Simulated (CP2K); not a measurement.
# BeTe (F-43m) in CP2K: notebook

Runs on BeTe. Level: PBE. Tasks: single point, equation of state.

Everything below comes from runs of CP2K 2026.2. Logs are shortened: lines on timing, memory, paths and dates and some standing lists are left out, and cuts for length are marked.

### Step 1. The structure

The structure is cubic, space group F-43m (No. 216). Conventional cell: a = 5.540 Å, b = 5.540 Å, c = 5.540 Å, α = 90.00°, β = 90.00°, γ = 90.00°. Around Te (site symmetry -43m) lie 4 Be at 2.40 Å. Be (site symmetry -43m) has 4 Te at 2.40 Å as nearest neighbours.

### Step 2. Single point, PBE, 21.25 Å³/atom

bete_eos.inp reads:

```
&GLOBAL
  PROJECT bete_eos
  RUN_TYPE ENERGY_FORCE
  PRINT_LEVEL LOW
&END GLOBAL
&FORCE_EVAL
  METHOD QS
  STRESS_TENSOR ANALYTICAL
  &DFT
    BASIS_SET_FILE_NAME BASIS_MOLOPT_UZH
    POTENTIAL_FILE_NAME POTENTIAL_UZH
    &MGRID
      CUTOFF 850
      REL_CUTOFF 60
      NGRIDS 5
    &END MGRID
    &QS
      METHOD GPW
      EPS_DEFAULT 1.0E-9
    &END QS
    &KPOINTS
      SCHEME MONKHORST-PACK 8 8 8
      GAMMA_CENTERED T
      SYMMETRY T
      SYMMETRY_BACKEND SPGLIB
    &END KPOINTS
    &SCF
      SCF_GUESS ATOMIC
      EPS_SCF 1.0E-6
      MAX_SCF 100
      ADDED_MOS 10
      CHOLESKY OFF
      EPS_EIGVAL 1.0E-7
      &DIAGONALIZATION ON
        ALGORITHM STANDARD
      &END DIAGONALIZATION
      &MIXING ON
        METHOD BROYDEN_MIXING
        ALPHA 0.4
        BETA 1.5
        NBUFFER 8
      &END MIXING
      &SMEAR ON
        METHOD FERMI_DIRAC
        ELECTRONIC_TEMPERATURE 580.23
      &END SMEAR
    &END SCF
    &XC
      &XC_FUNCTIONAL
        &GGA_X_PBE
        &END GGA_X_PBE
        &GGA_C_PBE
        &END GGA_C_PBE
      &END XC_FUNCTIONAL
    &END XC
    &PRINT
      &KPOINTS ON
      &END KPOINTS
      &MULLIKEN ON
      &END MULLIKEN
      &MO ON
        ENERGIES T
        OCCUPATION_NUMBERS T
        &EACH
          QS_SCF 0
        &END EACH
        ADD_LAST NUMERIC
      &END MO
    &END PRINT
  &END DFT
  &SUBSYS
    &CELL
      A 3.9173715678 0.0000000000 0.0000000000
      B 1.9586857839 3.3925432938 0.0000000000
      C 1.9586857839 1.1308477646 3.1985204913
      PERIODIC XYZ
    &END CELL
    &COORD
      SCALED
      Te  0.7500000000 0.7500000000 0.7500000000
      Be  0.0000000000 0.0000000000 0.0000000000
    &END COORD
    &KIND Te
      BASIS_SET TZVP-MOLOPT-PBE-GTH-q6
      POTENTIAL GTH-PBE-q6
    &END KIND
    &KIND Be
      BASIS_SET TZVP-MOLOPT-PBE-GTH-q4
      POTENTIAL GTH-PBE-q4
    &END KIND
    &PRINT
      &ATOMIC_COORDINATES ON
      &END ATOMIC_COORDINATES
      &CELL ON
      &END CELL
      &SYMMETRY ON
      &END SYMMETRY
    &END PRINT
  &END SUBSYS
  &PRINT
    &FORCES ON
    &END FORCES
    &STRESS_TENSOR ON
    &END STRESS_TENSOR
  &END PRINT
&END FORCE_EVAL
```

Potentials or basis: POTENTIAL_UZH Te GTH-PBE-q6, Be GTH-PBE-q4; TZVP-MOLOPT-PBE-GTH basis.

The run is started by

```sh
$ OMP_NUM_THREADS=1 cp2k.psmp -i bete_eos.inp -o bete_eos.out
```

bete_eos.out:

```text

 CP2K| version string:                                       CP2K version 2026.2
 CP2K| Input file name                                              bete_eos.inp

 GLOBAL| Force Environment number                                              1
 GLOBAL| Basis set file name                                    BASIS_MOLOPT_UZH
 GLOBAL| Potential file name                                       POTENTIAL_UZH
 GLOBAL| MM Potential file name                                     MM_POTENTIAL
 GLOBAL| Coordinate file name                                      __STD_INPUT__
 GLOBAL| Method name                                                        CP2K
 GLOBAL| Project name                                                   bete_eos
 GLOBAL| Run type                                                   ENERGY_FORCE
 GLOBAL| FFT library                                                       FFTW3
[... 6 lines left out ...]
 GLOBAL| Total number of message passing processes                             1
 GLOBAL| Number of threads for this process                                    1
 GLOBAL| CPU model name                                                  UNKNOWN

 CELL| Volume [angstrom^3]:                                            42.507866
 CELL| Vector a [angstrom]:       3.917     0.000     0.000   |a| =     3.917372
 CELL| Vector b [angstrom]:       1.959     3.393     0.000   |b| =     3.917372
 CELL| Vector c [angstrom]:       1.959     1.131     3.199   |c| =     3.917372
 CELL| Angle (b,c), alpha [degree]:                                    60.000000
 CELL| Angle (a,c), beta  [degree]:                                    60.000000
 CELL| Angle (a,b), gamma [degree]:                                    60.000000
 CELL| Numerically orthorhombic:                                              NO
 CELL| Periodicity                                                           XYZ

 CELL_REF| Volume [angstrom^3]:                                        42.507866
 CELL_REF| Vector a [angstrom     3.917     0.000     0.000   |a| =     3.917372
 CELL_REF| Vector b [angstrom     1.959     3.393     0.000   |b| =     3.917372
 CELL_REF| Vector c [angstrom     1.959     1.131     3.199   |c| =     3.917372
 CELL_REF| Angle (b,c), alpha [degree]:                                60.000000
 CELL_REF| Angle (a,c), beta  [degree]:                                60.000000
 CELL_REF| Angle (a,b), gamma [degree]:                                60.000000
 CELL_REF| Numerically orthorhombic:                                          NO
 CELL_REF| Periodicity                                                       XYZ
[... 12 lines left out ...]
                             - Atoms:                                          2
                             - Shell sets:                                     2
                             - Shells:                                        12
                             - Primitive Cartesian functions:                 10
                             - Cartesian basis functions:                     25
                             - Spherical basis functions:                     24

  Maximum angular momentum of- Orbital basis functions:                        2
                             - Local part of the GTH pseudopotential:          6
                             - Non-local part of the GTH pseudopotential:      4
[... 115 lines left out ...]
  Self energy of the core charge distribution:                -31.54934259054171
  Core Hamiltonian energy:                                      4.05760843996363
  Hartree energy:                                               9.30257215166525
  Exchange-correlation energy:                                 -4.66268624970158
  Electronic entropic energy:                                  -0.00000000000003
  Fermi energy:                                                 0.21964324355020

  Total energy:                                               -22.85184824847208
  Total energy (extrapolated to T->0):                        -22.85184824847206

 MO| EIGENVALUES AND OCCUPATION NUMBERS FOR K POINT 1
 MO|
 MO|  Index      Eigenvalue [a.u.]        Eigenvalue [eV]             Occupation
 MO|      1              -3.526054             -95.948799               2.000000
 MO|      2              -0.251654              -6.847860               2.000000
 MO|      3              -0.021206              -0.577052               2.000000
 MO|      4               0.131050               3.566046               2.000000
 MO|      5               0.131050               3.566046               2.000000
 MO|      6               0.291792               7.940063               0.000000
 MO|      7               0.366429               9.971052               0.000000
 MO|      8               0.366429               9.971053               0.000000
 MO|      9               0.537232              14.618825               0.000000
 MO|     10               0.633008              17.225035               0.000000
 MO|     11               0.666696              18.141711               0.000000
 MO|     12               0.666696              18.141711               0.000000
 MO|     13               0.814700              22.169108               0.000000
[... 277 lines left out ...]
 MO|      5               0.104020               2.830520               2.000000
 MO|      6               0.337917               9.195201               0.000000
 MO|      7               0.370950              10.094070               0.000000
 MO|      8               0.429662              11.691708               0.000000
 MO|      9               0.465693              12.672153               0.000000
 MO|     10               0.608486              16.557744               0.000000
 MO|     11               0.641263              17.449657               0.000000
 MO|     12               0.750246              20.415223               0.000000
 MO|     13               0.848151              23.079363               0.000000
 MO|     14               0.918670              24.998295               0.000000
 MO|     15               0.992684              27.012296               0.000000
 MO| Sum:                                                              10.000000
 MO| E(Fermi):            0.219643 a.u.          5.976797 eV
 MO| Band gap:            0.233898 a.u.          6.364681 eV

 [... the levels of further k-points ...]

 !-----------------------------------------------------------------------------!
                     Mulliken Population Analysis

 #  Atom  Element  Kind  Atomic population                           Net charge
       1     Te       1          6.352659                             -0.352659
       2     Be       2          3.647341                              0.352659
 # Total charge                             10.000000                  0.000000

 !-----------------------------------------------------------------------------!

 ENERGY| Total FORCE_EVAL ( QS ) energy [hartree]            -22.851846398390546

 FORCES| Atomic forces [hartree/bohr]
 FORCES|   Atom     x               y               z               |f|
 FORCES|      1 -3.69113274E-08 -2.17689793E-08 -1.51419573E-08   4.54490200E-08
 FORCES|      2  3.42110209E-08  2.02100017E-08  1.40396084E-08   4.21420066E-08
 FORCES| Sum    -2.70030649E-09 -1.55897769E-09 -1.10234891E-09
 FORCES| Total atomic force                                       3.30714978E-09

 STRESS| Analytical stress tensor [bar]
 STRESS|                        x                   y                   z
 STRESS|      x        5.51597300760E+04   2.04632301142E+00   1.44879217527E+00
 STRESS|      y        2.04632301142E+00   5.51573651750E+04   8.30320426524E-01
 STRESS|      z        1.44879217527E+00   8.30320426524E-01   5.51567809519E+04
 STRESS| 1/3 Trace                                             5.51579587343E+04
 STRESS| Determinant                                           1.67812595844E+14

 STRESS| Eigenvectors and eigenvalues of the analytical stress tensor [bar]
 STRESS|                        1                   2                   3
 STRESS| Eigenvalues   5.51561816477E+04   5.51561928645E+04   5.51615016907E+04
 STRESS|      x          -0.576908233370     -0.013596614905      0.816695795467
 STRESS|      y           0.679951351221     -0.562019927872      0.470956219460
 STRESS|      z           0.452595901708      0.827011930227      0.333478960384
```

It took 11 s on 1 thread of Arm Neoverse V1, shared host; peak memory 0.39 GiB.

What came out:

```yaml
Free_energy: -621.8304 eV
Pressure: 5.5 GPa
Band_gap_on_the_k_mesh: 2.54 eV, indirect (least direct gap 3.93 eV)
Mulliken_charges: Te -0.35; Be +0.35 e
```

Caveat: Mulliken charges move with the basis; spin-orbit coupling is left out, which moves the levels of the heavy elements; the basis of atomic orbitals isn't converged, which shifts pressures, moduli and gaps.

### Step 3. Single point, PBE, 20.83 Å³/atom (volume scaled by 0.98)

bete_eos.inp: that of step 2 with these lines changed.

```diff
@@ -11,2 +11,3 @@
     POTENTIAL_FILE_NAME POTENTIAL_UZH
+    WFN_RESTART_FILE_NAME previous-RESTART.kp
     &MGRID
@@ -27,3 +28,3 @@
     &SCF
-      SCF_GUESS ATOMIC
+      SCF_GUESS RESTART
       EPS_SCF 1.0E-6
@@ -72,5 +73,5 @@
     &CELL
-      A 3.9173715678 0.0000000000 0.0000000000
-      B 1.9586857839 3.3925432938 0.0000000000
-      C 1.9586857839 1.1308477646 3.1985204913
+      A 3.8910796913 0.0000000000 0.0000000000
+      B 1.9455398456 3.3697738608 0.0000000000
+      C 1.9455398456 1.1232579536 3.1770532640
       PERIODIC XYZ
```

Potentials or basis: POTENTIAL_UZH Te GTH-PBE-q6, Be GTH-PBE-q4; TZVP-MOLOPT-PBE-GTH basis.

The run is started by

```sh
$ OMP_NUM_THREADS=1 cp2k.psmp -i bete_eos.inp -o bete_eos.out
```

Wall time 9.9 s (1 thread of Arm Neoverse V1, shared host); peak memory 0.39 GiB.

Results (log left out):

```
Free energy            : -621.7969 eV
Pressure               : 7.1 GPa
Band gap on the k mesh : 2.50 eV, indirect (least direct gap 3.90 eV)
Mulliken charges       : Te -0.35; Be +0.35 e
```

Caveat: Mulliken charges move with the basis; spin-orbit coupling is left out, which moves the levels of the heavy elements; the basis of atomic orbitals isn't converged, which shifts pressures, moduli and gaps.

### Step 4. Single point, PBE, 21.68 Å³/atom (volume scaled by 1.02)

bete_eos.inp: that of step 3 with these lines changed.

```diff
@@ -73,5 +73,5 @@
     &CELL
-      A 3.8910796913 0.0000000000 0.0000000000
-      B 1.9455398456 3.3697738608 0.0000000000
-      C 1.9455398456 1.1232579536 3.1770532640
+      A 3.9433151819 0.0000000000 0.0000000000
+      B 1.9716575910 3.4150111227 0.0000000000
+      C 1.9716575910 1.1383370409 3.2197033635
       PERIODIC XYZ
```

The run is started by

```sh
$ OMP_NUM_THREADS=1 cp2k.psmp -i bete_eos.inp -o bete_eos.out
```

Run time: 9.7 s. Hardware: 1 thread of Arm Neoverse V1, shared host; peak memory 0.38 GiB.

Results (log left out):

| Quantity | Value |
| --- | --- |
| Free energy | -621.8556 eV |
| Pressure | 4.0 GPa |
| Band gap on the k mesh | 2.58 eV, indirect (least direct gap 3.94 eV) |
| Mulliken charges | Te -0.36; Be +0.36 e |

Caveat: Mulliken charges move with the basis; spin-orbit coupling is left out, which moves the levels of the heavy elements; the basis of atomic orbitals isn't converged, which shifts pressures, moduli and gaps.

### Step 5. Single point, PBE, 20.40 Å³/atom (volume scaled by 0.96)

bete_eos.inp: that of step 4 with these lines changed.

```diff
@@ -73,5 +73,5 @@
     &CELL
-      A 3.9433151819 0.0000000000 0.0000000000
-      B 1.9716575910 3.4150111227 0.0000000000
-      C 1.9716575910 1.1383370409 3.2197033635
+      A 3.8644276241 0.0000000000 0.0000000000
+      B 1.9322138120 3.3466924935 0.0000000000
+      C 1.9322138120 1.1155641645 3.1552919423
       PERIODIC XYZ
```

The run is started by

```sh
$ OMP_NUM_THREADS=1 cp2k.psmp -i bete_eos.inp -o bete_eos.out
```

Run time: 10 s. Hardware: 1 thread of Arm Neoverse V1, shared host; peak memory 0.39 GiB.

It converged, with:

- Free energy: -621.7543 eV
- Pressure: 8.9 GPa
- Band gap on the k mesh: 2.45 eV, indirect (least direct gap 3.88 eV)
- Mulliken charges: Te -0.34; Be +0.34 e

Caveat: Mulliken charges move with the basis; spin-orbit coupling is left out, which moves the levels of the heavy elements; the basis of atomic orbitals isn't converged, which shifts pressures, moduli and gaps.

### Step 6. Single point, PBE, 22.10 Å³/atom (volume scaled by 1.04)

bete_eos.inp: that of step 5 with these lines changed.

```diff
@@ -73,5 +73,5 @@
     &CELL
-      A 3.8644276241 0.0000000000 0.0000000000
-      B 1.9322138120 3.3466924935 0.0000000000
-      C 1.9322138120 1.1155641645 3.1552919423
+      A 3.9689218422 0.0000000000 0.0000000000
+      B 1.9844609211 3.4371871410 0.0000000000
+      C 1.9844609211 1.1457290470 3.2406111141
       PERIODIC XYZ
```

Potentials or basis: POTENTIAL_UZH Te GTH-PBE-q6, Be GTH-PBE-q4; TZVP-MOLOPT-PBE-GTH basis.

The run is started by

```sh
$ OMP_NUM_THREADS=1 cp2k.psmp -i bete_eos.inp -o bete_eos.out
```

Wall time 9.8 s (1 thread of Arm Neoverse V1, shared host); peak memory 0.38 GiB.

The run converged. Its results:

```yaml
Free_energy: -621.8735 eV
Pressure: 2.7 GPa
Band_gap_on_the_k_mesh: 2.62 eV, indirect (least direct gap 3.80 eV)
Mulliken_charges: Te -0.36; Be +0.36 e
```

Caveat: Mulliken charges move with the basis; spin-orbit coupling is left out, which moves the levels of the heavy elements; the basis of atomic orbitals isn't converged, which shifts pressures, moduli and gaps.

### Step 7. Single point, PBE, 19.98 Å³/atom (volume scaled by 0.94)

bete_eos.inp: that of step 6 with these lines changed.

```diff
@@ -73,5 +73,5 @@
     &CELL
-      A 3.9689218422 0.0000000000 0.0000000000
-      B 1.9844609211 3.4371871410 0.0000000000
-      C 1.9844609211 1.1457290470 3.2406111141
+      A 3.8374027705 0.0000000000 0.0000000000
+      B 1.9187013852 3.3232882838 0.0000000000
+      C 1.9187013852 1.1077627613 3.1332262417
       PERIODIC XYZ
```

The run is started by

```sh
$ OMP_NUM_THREADS=1 cp2k.psmp -i bete_eos.inp -o bete_eos.out
```

Wall time 12 s (1 thread of Arm Neoverse V1, shared host); peak memory 0.38 GiB.

The run converged. Its results:

```yaml
Free_energy: -621.7019 eV
Pressure: 10.9 GPa
Band_gap_on_the_k_mesh: 2.40 eV, indirect (least direct gap 3.85 eV)
Mulliken_charges: Te -0.34; Be +0.34 e
```

Caveat: Mulliken charges move with the basis; spin-orbit coupling is left out, which moves the levels of the heavy elements; the basis of atomic orbitals isn't converged, which shifts pressures, moduli and gaps.

### Step 8. Single point, PBE, 22.53 Å³/atom (volume scaled by 1.06)

bete_eos.inp: that of step 7 with these lines changed.

```diff
@@ -73,5 +73,5 @@
     &CELL
-      A 3.8374027705 0.0000000000 0.0000000000
-      B 1.9187013852 3.3232882838 0.0000000000
-      C 1.9187013852 1.1077627613 3.1332262417
+      A 3.9942022807 0.0000000000 0.0000000000
+      B 1.9971011404 3.4590806430 0.0000000000
+      C 1.9971011404 1.1530268810 3.2612525057
       PERIODIC XYZ
```

The run is started by

```sh
$ OMP_NUM_THREADS=1 cp2k.psmp -i bete_eos.inp -o bete_eos.out
```

Wall time 10 s (1 thread of Arm Neoverse V1, shared host); peak memory 0.38 GiB.

The run converged. Its results:

| Item | Value |
| --- | --- |
| Free energy | -621.8844 eV |
| Pressure | 1.5 GPa |
| Band gap on the k mesh | 2.66 eV, indirect (least direct gap 3.66 eV) |
| Mulliken charges | Te -0.37; Be +0.37 e |

Caveat: Mulliken charges move with the basis; spin-orbit coupling is left out, which moves the levels of the heavy elements; the basis of atomic orbitals isn't converged, which shifts pressures, moduli and gaps.

### Step 9. Equation of state, PBE

Potentials or basis: POTENTIAL_UZH Te GTH-PBE-q6, Be GTH-PBE-q4; TZVP-MOLOPT-PBE-GTH basis.

No new run: the results of the series are fitted here.

What came out:

```
Equilibrium volume : 23.09 Å³/atom (rough: see the caveat)
Bulk modulus       : 56 GPa (rough)
```

Energy against volume, from the lowest point:
```tsv
volume (Å³/atom)	energy (meV/atom)
19.979	91.29
20.404	65.06
20.829	43.79
21.254	27.03
21.679	14.40
22.104	5.48
22.529	0.00
```

Caveat: the minimum lies near or beyond the end of the volumes run; the basis of atomic orbitals isn't converged, which shifts pressures, moduli and gaps. The run has no spin-orbit coupling, so splittings on Te are missing.
